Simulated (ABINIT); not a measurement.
# LaTe (Fm-3m) in ABINIT: settings compared

One crystal, LaTe, is run at these levels: LDA, r2SCAN, PBE; tasks: single point.

All numbers are computed with ABINIT 10.8.3 (patched build); they aren't measurements. Logs are shortened: lines on timing, memory, paths and dates and some standing lists are left out, and cuts for length are marked. The log counts tension as positive stress, the text compression.

## Step 1: The structure

Symmetry: Fm-3m, No. 225, cubic system. Conventional cell: a = 6.436 Å, b = 6.436 Å, c = 6.436 Å, α = 90.00°, β = 90.00°, γ = 90.00°. La (site symmetry m-3m) has 6 Te at 3.22 Å as nearest neighbours. Te (site symmetry m-3m) is surrounded by 6 La at 3.22 Å.

## Step 2: Single point, LDA

Contents of run.abi:

```
# Pseudopotentials
pp_dirpath "./"
pseudos "La.LDA_PW-JTH.xml, Te.LDA_PW-JTH.xml"

# Structure
acell 4.5509392437 4.5509392437 4.5509392437 Angstrom
rprim
     0.0000000000     0.7071067812     0.7071067812
     0.7071067812     0.0000000000     0.7071067812
     0.7071067812     0.7071067812     0.0000000000
ntypat 2
znucl 57 52
natom 2
typat 1 2
xred
     0.0000000000     0.0000000000     0.0000000000
     0.5000000000     0.5000000000     0.5000000000

# Plane-wave basis
ecut 25.0
pawecutdg 47.0

# k points
kptopt 1
ngkpt 4 4 4
nshiftk 1
shiftk 0.0 0.0 0.0

# Exchange and correlation
ixc 7

# Bands and occupations
nband 16
occopt 3
tsmear 0.05 eV

# SCF cycle
nstep 100
tolvrs 1.0e-9

# Output
iomode 3
prtwf 0
prteig 0
prtebands 0
prtvol 2
prtden 1
prtvha 1
prtvclmb 1
prtpot 1
```

Potentials or basis: JTH PAW LDA v2.0.

Run with:

```bash
$ abinit run.abi > log 2>&1
```

run.abo:

```text
.Version 10.8.3 of ABINIT
 Symmetries : space group Fm -3 m (#225); Bravais cF (face-center cubic)
================================================================================
 Values of the parameters that define the memory need of the present run
     intxc =       0    ionmov =       0      iscf =      17    lmnmax =      32
     lnmax =       8     mgfft =      40  mpssoang =       4    mqgrid =    3001
     natom =       2  nloc_mem =       2    nspden =       1   nspinor =       1
    nsppol =       1      nsym =      48    n1xccc =       1    ntypat =       2
    occopt =       3   xclevel =       1
       mpw =        2720          nfft =       64000          nkpt =           8
 PAW method is used; the additional fine FFT grid is defined by:
   mgfftf=        54    nfftf =    157464
================================================================================
================================================================================

--------------------------------------------------------------------------------
------------- Echo of variables that govern the present computation ------------
--------------------------------------------------------------------------------
 -outvars: echo values of preprocessed input variables --------
            acell      8.6000287862E+00  8.6000287862E+00  8.6000287862E+00 Bohr
              amu      1.38905500E+02  1.27600000E+02
             ecut      2.50000000E+01 Hartree
              ixc           7
         kptrlatt        4    0    0      0    4    0      0    0    4
          kptrlen      3.44001151E+01
            natom           2
            nband          16
            ngfft          40      40      40
          ngfftdg          54      54      54
             nkpt           8
            nstep         100
             nsym          48
           ntypat           2
           occopt           3
        pawecutdg      4.70000000E+01 Hartree
        prtebands           0
           prteig           0
           prtpot           1
         prtvclmb           1
           prtvha           1
           prtvol           2
            prtwf           0
            rprim      0.0000000000E+00  7.0710678120E-01  7.0710678120E-01
                       7.0710678120E-01  0.0000000000E+00  7.0710678120E-01
                       7.0710678120E-01  7.0710678120E-01  0.0000000000E+00
          spgroup         225
           tolvrs      1.00000000E-09
           tsmear      1.83746611E-03 Hartree
            typat      1  2
           useylm           1
           xangst      0.0000000000E+00  0.0000000000E+00  0.0000000000E+00
                       3.2180000000E+00  3.2180000000E+00  3.2180000000E+00
            xcart      0.0000000000E+00  0.0000000000E+00  0.0000000000E+00
                       6.0811386733E+00  6.0811386733E+00  6.0811386733E+00
             xred      0.0000000000E+00  0.0000000000E+00  0.0000000000E+00
                       5.0000000000E-01  5.0000000000E-01  5.0000000000E-01
            znucl       57.00000   52.00000

================================================================================

 chkinp: Checking input parameters for consistency.

================================================================================
== DATASET  1 ==================================================================

--- !DatasetInfo
iteration_state: {dtset: 1, }
dimensions: {natom: 2, nkpt: 8, mband: 16, nsppol: 1, nspinor: 1, nspden: 1, mpw: 2720, }
cutoff_energies: {ecut:  25.0, pawecutdg:  47.0, }
electrons: {nelect:   1.70000000E+01, charge:   0.00000000E+00, occopt:   3.00000000E+00, tsmear:   1.83746611E-03, }
meta: {optdriver: 0, ionmov: 0, optcell: 0, iscf: 17, paral_kgb: 0, }
...

 Exchange-correlation functional for the present dataset will be:
  LDA: Perdew-Wang 92 LSD fit to Ceperley-Alder data - ixc=7
  J.P.Perdew and Y.Wang, PRB 45, 13244 (1992)

 Real(R)+Recip(G) space primitive vectors, cartesian coordinates (Bohr,Bohr^-1):
 R(1)=  0.0000000  6.0811387  6.0811387  G(1)= -0.0822214  0.0822214  0.0822214
 R(2)=  6.0811387  0.0000000  6.0811387  G(2)=  0.0822214 -0.0822214  0.0822214
 R(3)=  6.0811387  6.0811387  0.0000000  G(3)=  0.0822214  0.0822214 -0.0822214
 Unit cell volume ucvol=  4.4976403E+02 bohr^3
 Angles (23,13,12)=  6.00000000E+01  6.00000000E+01  6.00000000E+01 degrees
[... 118 lines left out ...]
  6.84E-15 8.03E-11 5.80E-09 4.89E-12 3.95E-07 4.04E-06 1.14E-05 1.37E-11
  -0.2500  0.5000  0.2500    1  1.63004E-07 kpt; spin; max resid(k); each band:
  9.93E-14 8.24E-14 9.95E-14 3.71E-14 4.18E-14 2.01E-13 3.72E-13 3.57E-13
  2.27E-12 7.46E-12 2.21E-11 4.21E-10 4.06E-10 4.13E-10 1.55E-08 1.63E-07
 reduced coordinates (array xred) for    2 atoms
       0.000000000000      0.000000000000      0.000000000000
       0.500000000000      0.500000000000      0.500000000000
 rms dE/dt=  0.0000E+00; max dE/dt=  0.0000E+00; dE/dt below (all hartree)
    1       0.000000000000      0.000000000000      0.000000000000
    2       0.000000000000      0.000000000000      0.000000000000

 cartesian coordinates (angstrom) at end:
    1      0.00000000000000     0.00000000000000     0.00000000000000
    2      3.21800000004947     3.21800000004947     3.21800000004947

 cartesian forces (hartree/bohr) at end:
    1     -0.00000000000000    -0.00000000000000    -0.00000000000000
    2     -0.00000000000000    -0.00000000000000    -0.00000000000000
 frms,max,avg= 0.0000000E+00 0.0000000E+00   0.000E+00  0.000E+00  0.000E+00 h/b

 cartesian forces (eV/Angstrom) at end:
    1     -0.00000000000000    -0.00000000000000    -0.00000000000000
    2     -0.00000000000000    -0.00000000000000    -0.00000000000000
 frms,max,avg= 0.0000000E+00 0.0000000E+00   0.000E+00  0.000E+00  0.000E+00 e/A
 length scales=  8.600028786239  8.600028786239  8.600028786239 bohr
              =  4.550939243700  4.550939243700  4.550939243700 angstroms
 Fermi (or HOMO) energy (hartree) =  -0.02492   Average Vxc (hartree)=  -0.36808
 Eigenvalues (hartree) for nkpt=   8  k points:
 kpt#   1, nband= 16, wtk=  0.01563, kpt=  0.0000  0.0000  0.0000 (reduced coord)
  -1.24948   -0.64666   -0.64666   -0.64666   -0.47435   -0.10342   -0.10342   -0.10342
  -0.02043   -0.02043   -0.02043    0.00412    0.00412    0.01857    0.03415    0.03421
      occupation numbers for kpt#   1
   2.00000    2.00000    2.00000    2.00000    2.00000    2.00000    2.00000    2.00000
   0.15986    0.15986    0.15986    0.00000    0.00000    0.00000    0.00000    0.00000
 kpt#   2, nband= 16, wtk=  0.12500, kpt=  0.2500  0.0000  0.0000 (reduced coord)
  -1.24907   -0.65625   -0.64705   -0.64705   -0.45455   -0.16838   -0.13957   -0.13957
  -0.01366    0.00318    0.00318    0.02631    0.02632    0.02973    0.03443    0.03938
      occupation numbers for kpt#   2
   2.00000    2.00000    2.00000    2.00000    2.00000    2.00000    2.00000    2.00000
   0.00435    0.00000    0.00000    0.00000    0.00000    0.00000    0.00000    0.00000
 kpt#   3, nband= 16, wtk=  0.06250, kpt=  0.5000  0.0000  0.0000 (reduced coord)
  -1.24865   -0.66460   -0.64744   -0.64744   -0.43387   -0.21170   -0.16176   -0.16176
   0.00898    0.02155    0.02155    0.02953    0.02953    0.03302    0.03456    0.06362
      occupation numbers for kpt#   3
   2.00000    2.00000    2.00000    2.00000    2.00000    2.00000    2.00000    2.00000
[... 16 lines left out ...]
      occupation numbers for kpt#   6
   2.00000    2.00000    2.00000    2.00000    2.00000    2.00000    2.00000    2.00000
   0.00000    0.00000    0.00000    0.00000    0.00000    0.00000    0.00000    0.00000
 kpt#   7, nband= 16, wtk=  0.04688, kpt=  0.5000  0.5000  0.0000 (reduced coord)
  -1.24840   -0.65750   -0.65101   -0.65101   -0.46185   -0.15225   -0.11823   -0.11823
  -0.07898    0.02574    0.02576    0.02852    0.02852    0.03287    0.04197    0.04287
      occupation numbers for kpt#   7
   2.00000    2.00000    2.00000    2.00000    2.00000    2.00000    2.00000    2.00000
   2.00000    0.00000    0.00000    0.00000    0.00000    0.00000    0.00000    0.00000
 kpt#   8, nband= 16, wtk=  0.09375, kpt= -0.2500  0.5000  0.2500 (reduced coord)
  -1.24839   -0.65428   -0.65428   -0.65305   -0.45131   -0.16645   -0.14708   -0.14708
  -0.00247   -0.00247    0.02716    0.02716    0.02849    0.03176    0.03279    0.05353
      occupation numbers for kpt#   8
   2.00000    2.00000    2.00000    2.00000    2.00000    2.00000    2.00000    2.00000
   0.00001    0.00001    0.00000    0.00000    0.00000    0.00000    0.00000    0.00000
 Total charge density [el/Bohr^3]
)     Maximum=    2.5267E-01  at reduced coord.    0.9444    0.9444    0.9444
)Next maximum=    2.5267E-01  at reduced coord.    0.1667    0.9444    0.9444
)     Minimum=   -2.8104E-02  at reduced coord.    0.5000    0.5000    0.5000
)Next minimum=   -2.5424E-02  at reduced coord.    0.5000    0.5000    0.4815
   Integrated=    1.7000E+01

--- !EnergyTerms
iteration_state     : {dtset: 1, }
comment             : Components of total free energy in Hartree
kinetic             :  1.21754305945298E+01
hartree             :  4.81565859516542E+00
xc                  : -1.45161273183340E+01
Ewald energy        : -3.55060183972116E+01
psp_core            :  6.53533721135434E+00
local_psp           : -1.40039175014504E+01
PAW spherical_terms : -2.32881562897752E-01
internal            : -4.07325183788442E+01
'-kT*entropy'       : -3.38345566191718E-04
total_energy        : -4.07328567244104E+01
total_energy_eV     : -1.10839749723014E+03
...

--- !EnergyTermsDC
iteration_state     : {dtset: 1, }
comment             : '"Double-counting" decomposition of free energy'
band_energy         : -8.28004784560585E+00
Ewald energy        : -3.55060183972116E+01
psp_core            :  6.53533721135434E+00
xc_dc               : -7.84492025872781E+00
PAW spherical_terms :  4.36313638772820E+00
internal            : -4.07325129024627E+01
'-kT*entropy'       : -3.38345566191718E-04
total_energy_dc     : -4.07328512480289E+01
total_energy_dc_eV  : -1.10839734821020E+03
...

--- !EnergyTermsWithPAWCore
iteration_state     : {dtset: 1, }
comment             : 'Components of total free energy, including PAW core contributions'
Total energy        : -1.52761825606530E+04
Total energy DC     : -1.52761825551766E+04
Total energy (eV)   : -4.15686104022048E+05
Total energy DC (eV): -4.15686103873028E+05
...

 Cartesian components of stress tensor (hartree/bohr^3)
  sigma(1 1)=  8.72323992E-05  sigma(3 2)=  0.00000000E+00
  sigma(2 2)=  8.72323992E-05  sigma(3 1)=  0.00000000E+00
  sigma(3 3)=  8.72323992E-05  sigma(2 1)=  0.00000000E+00

-Cartesian components of stress tensor (GPa)         [Pressure= -2.5665E+00 GPa]
- sigma(1 1)=  2.56646579E+00  sigma(3 2)=  0.00000000E+00
- sigma(2 2)=  2.56646579E+00  sigma(3 1)=  0.00000000E+00
- sigma(3 3)=  2.56646579E+00  sigma(2 1)=  0.00000000E+00

== END DATASET(S) ==============================================================
================================================================================

 -outvars: echo values of variables after computation  --------
            acell      8.6000287862E+00  8.6000287862E+00  8.6000287862E+00 Bohr
           etotal     -4.0732851248E+01
            fcart     -0.0000000000E+00 -0.0000000000E+00 -0.0000000000E+00
                      -0.0000000000E+00 -0.0000000000E+00 -0.0000000000E+00
            rprim      0.0000000000E+00  7.0710678120E-01  7.0710678120E-01
                       7.0710678120E-01  0.0000000000E+00  7.0710678120E-01
                       7.0710678120E-01  7.0710678120E-01  0.0000000000E+00
           strten      8.7232399186E-05  8.7232399186E-05  8.7232399186E-05
                       0.0000000000E+00  0.0000000000E+00  0.0000000000E+00
           xangst      0.0000000000E+00  0.0000000000E+00  0.0000000000E+00
                       3.2180000000E+00  3.2180000000E+00  3.2180000000E+00
             xred      0.0000000000E+00  0.0000000000E+00  0.0000000000E+00
                       5.0000000000E-01  5.0000000000E-01  5.0000000000E-01
 Calculation completed.
```

It took 9.7 s on 1 thread of Arm Neoverse V2, shared host; peak memory 0.13 GiB.

What came out:

* Free energy: -1108.3973 eV
* Pressure: -2.6 GPa
* Band gap on the k mesh: none (metal or under the smearing width)
* Valence electrons inside the program's atomic spheres: La 7.91; Te 3.23

Caveat: the k mesh is coarse (spacing up to 0.42 Å⁻¹), so the values aren't converged.

## Step 3: Single point, r2SCAN

Contents of run.abi:

```
# Pseudopotentials
pp_dirpath "./"
pseudos "La.GGA_PBE-JTH.xml, Te.GGA_PBE-JTH.xml"

# Structure
acell 3*1.0
rprim
     0.0000000000     6.0811386690     6.0811386690
     6.0811386690     0.0000000000     6.0811386690
     6.0811386690     6.0811386690     0.0000000000
ntypat 2
znucl 57 52
natom 2
typat 1 2
xcart
     0.0000000000     0.0000000000     0.0000000000
     3.2180000000     3.2180000000     3.2180000000 Angstrom

# Plane-wave basis
ecut 653.073270 eV
pawecutdg 46.0

# k points
kptopt 1
ngkpt 3 3 3
nshiftk 1
shiftk 0.0 0.0 0.0

# Exchange and correlation
ixc -497498
usekden 1
pawxcdev 0

# Bands and occupations
nband 16
occopt 3
tsmear 0.05 eV

# SCF cycle
nstep 100
tolvrs 1.0e-7

# Output
iomode 3
prtwf 0
prteig 0
prtebands 0
enunit 1
prtvol 2
prtden 1
prtvha 1
prtvclmb 1
prtpot 1
```

Potentials or basis: JTH PAW PBE v2.0.

Run with:

```bash
$ abinit run.abi > log 2>&1
```

Run time: 21 s. Hardware: 1 thread of Arm Neoverse V2, shared host; peak memory 0.19 GiB.

The run converged. Its results:

- Free energy: 228.5180 eV
- Pressure: 2.1 GPa
- Band gap on the k mesh: none (metal or under the smearing width)
- Valence electrons inside the program's atomic spheres: La 7.90; Te 3.23

Levels at points of the mesh, in eV from the Fermi level:
| k point | band 5 | band 6 | band 7 | band 8 | band 9 | band 10 | band 11 | band 12 |
| --- | --- | --- | --- | --- | --- | --- | --- | --- |
| (0.00, 0.00, 0.00) | -13.25 | -2.92 | -2.92 | -2.92 | -0.32 | -0.32 | -0.32 | 0.35 |

Caveat: the k mesh is coarse (spacing up to 0.56 Å⁻¹), so the values aren't converged; totals of a meta-GGA on PAW files have another zero than those of a GGA; the PAW data sets were made with another functional, which shifts forces and pressure a little. Spin-orbit coupling is left out, which matters for the levels of La, Te.

## Step 4: Single point, PBE

Contents of run.abi:

```
# Pseudopotentials
pp_dirpath "./"
pseudos "La.GGA_PBE-JTH.xml, Te.GGA_PBE-JTH.xml"

# Structure
acell 4.5509392437 4.5509392437 4.5509392437 Angstrom
rprim
     0.0000000000     0.7071067812     0.7071067812
     0.7071067812     0.0000000000     0.7071067812
     0.7071067812     0.7071067812     0.0000000000
ntypat 2
znucl 57 52
natom 2
typat 1 2
xred
     0.0000000000     0.0000000000     0.0000000000
     0.5000000000     0.5000000000     0.5000000000

# Plane-wave basis
ecut 20.0
pawecutdg 40.0

# k points
kptopt 1
ngkpt 3 3 3
nshiftk 1
shiftk 0.0 0.0 0.0

# Exchange and correlation
ixc 11

# Bands and occupations
nband 16
occopt 3
tsmear 0.05 eV

# SCF cycle
nstep 100
tolvrs 1.0e-9

# Output
iomode 3
prtwf 0
prteig 0
prtebands 0
prtvol 2
prtden 1
prtvha 1
prtvclmb 1
prtpot 1
```

Potentials or basis: JTH PAW PBE v2.0.

Run with:

```bash
$ abinit run.abi > log 2>&1
```

run.abo:

```text
.Version 10.8.3 of ABINIT
 Symmetries : space group Fm -3 m (#225); Bravais cF (face-center cubic)
================================================================================
 Values of the parameters that define the memory need of the present run
     intxc =       0    ionmov =       0      iscf =      17    lmnmax =      32
     lnmax =       8     mgfft =      36  mpssoang =       4    mqgrid =    3001
     natom =       2  nloc_mem =       2    nspden =       1   nspinor =       1
    nsppol =       1      nsym =      48    n1xccc =       1    ntypat =       2
    occopt =       3   xclevel =       2
       mpw =        1948          nfft =       46656          nkpt =           4
 PAW method is used; the additional fine FFT grid is defined by:
   mgfftf=        50    nfftf =    125000
================================================================================
================================================================================

--------------------------------------------------------------------------------
[... 277 lines left out ...]
- sigma(1 1)= -1.82363820E+00  sigma(3 2)=  0.00000000E+00
- sigma(2 2)= -1.82363820E+00  sigma(3 1)=  0.00000000E+00
- sigma(3 3)= -1.82363820E+00  sigma(2 1)=  0.00000000E+00

== END DATASET(S) ==============================================================
================================================================================

 -outvars: echo values of variables after computation  --------
            acell      8.6000287862E+00  8.6000287862E+00  8.6000287862E+00 Bohr
           etotal     -4.0441279298E+01
            fcart     -0.0000000000E+00 -0.0000000000E+00 -0.0000000000E+00
                      -0.0000000000E+00 -0.0000000000E+00 -0.0000000000E+00
            rprim      0.0000000000E+00  7.0710678120E-01  7.0710678120E-01
                       7.0710678120E-01  0.0000000000E+00  7.0710678120E-01
                       7.0710678120E-01  7.0710678120E-01  0.0000000000E+00
           strten     -6.1984202673E-05 -6.1984202673E-05 -6.1984202673E-05
                       0.0000000000E+00  0.0000000000E+00  0.0000000000E+00
           xangst      0.0000000000E+00  0.0000000000E+00  0.0000000000E+00
                       3.2180000000E+00  3.2180000000E+00  3.2180000000E+00
             xred      0.0000000000E+00  0.0000000000E+00  0.0000000000E+00
                       5.0000000000E-01  5.0000000000E-01  5.0000000000E-01
 Calculation completed.
```

Run time: 6.5 s. Hardware: 1 thread of Arm Neoverse V2, shared host; peak memory 0.12 GiB.

Results:

```
Free energy                                           : -1100.4633 eV
Pressure                                              : 1.8 GPa
Band gap on the k mesh                                : none (metal or under the smearing width)
Valence electrons inside the program's atomic spheres : La 7.93; Te 3.22
```

Caveat: the k mesh is coarse (spacing up to 0.56 Å⁻¹), so the values aren't converged.

## Step 5: Overview

| level | potentials or basis | k mesh | cutoff (eV) | fine-grid cutoff | gap on the mesh (eV) | pressure (GPa) |
| --- | --- | --- | --- | --- | --- | --- |
| LDA | JTH PAW LDA v2.0 | 4 × 4 × 4 | 680 | 1278.94 eV | none | -2.6 |
| r2SCAN | JTH PAW PBE v2.0 | 3 × 3 × 3 | 653 | 1251.72 eV | none | 2.1 |
| PBE | JTH PAW PBE v2.0 | 3 × 3 × 3 | 544 | 1088.46 eV | none | 1.8 |

Alike in all rows: task single point; no spin polarisation; cell as given; smearing fermi-dirac 0.05 eV; the mesh is coarse, so values aren't converged.

Caveats: all runs use coarse meshes; totals of a meta-GGA on PAW files have another zero than those of a GGA (some runs); the PAW data sets were made with another functional, which shifts forces and pressure a little (some runs).

Absolute energies hang on the potentials; compare differences alone.
